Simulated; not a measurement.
Runs of the program on NiO. It takes space group Fm-3m (No. 225, cubic). Conventional cell: a = 4.183 Å, b = 4.183 Å, c = 4.183 Å, α = 90.00°, β = 90.00°, γ = 90.00°. Around Ni (site symmetry m-3m) lie 6 O at 2.09 Å. O (site symmetry m-3m) is surrounded by 6 Ni at 2.09 Å.

```tsv
level	spin	U	fixed moment (μB)	hubbard projectors	double counting	gap on the mesh (eV)	pressure (GPa)	moment (μB)
PBE+U	collinear, random start	Ni d U = 8 eV	-	ortho-atomic (the default)	fll (the default)	2.37	14.3	2.00
LDA+U	collinear, program default start	Ni d U = 8 eV	-	ortho-atomic (the default)	fll (the default)	2.35	-4.4	2.00
LDA+U	collinear, ferromagnetic start	Ni d U = 8 eV	4	ortho-atomic (the default)	fll (the default)	-	70.3	4.00
LDA	collinear, ferromagnetic start	-	3	-	-	-	(b)	3.00
PBE+U	non-collinear, random start, SOC	Ni d U = 7 eV	-	ortho-atomic (the default)	fll (the default)	2.30	(a)	-
```

Alike in all rows: task single point; potentials or basis built-in PAW; cell as given; k mesh 8 × 8 × 8; cutoff (eV) 420; smearing gaussian 0.05 eV.

Question: Fill in the values left out.

Answer: (a) 13.4; (b) 16.1.

Caveats: the magnetic or orbital state may not be the lowest (some runs); a cell with one magnetic atom can't hold antiferromagnetic order, which such compounds often take (some runs); the PAW data sets come from PBE, with cores solved anew for the run's functional, which leaves a small shift of forces and pressure (some runs); the thresholds are loose for stress (some runs); the total moment is fixed, so each spin has its own Fermi level (some runs); the pressure on the cell as given is tens of GPa (some runs); moments are unreliable in this version under spin-orbit coupling with a hybrid or U, so they aren't listed (some runs).

A k mesh can miss the band edges.

Wall-clock times with 2 atoms in the input: LDA single point, 1.2 s; PBE+U single point, 3.1 s; LDA+U single point (2 runs), 2.5 to 31 s each; PBE+U single point with spin-orbit coupling, 66 s. They ran on 2 threads of Arm Neoverse V2. Launch command: `dft run input.yaml --threads 2 --pin off --max-ram 5632MiB --backend cpu --events-out ev --progress --plain --runs-dir out`. The times give a sense of scale, and aren't a controlled comparison. The hosts were shared, so the times are rough. The program was a development build.
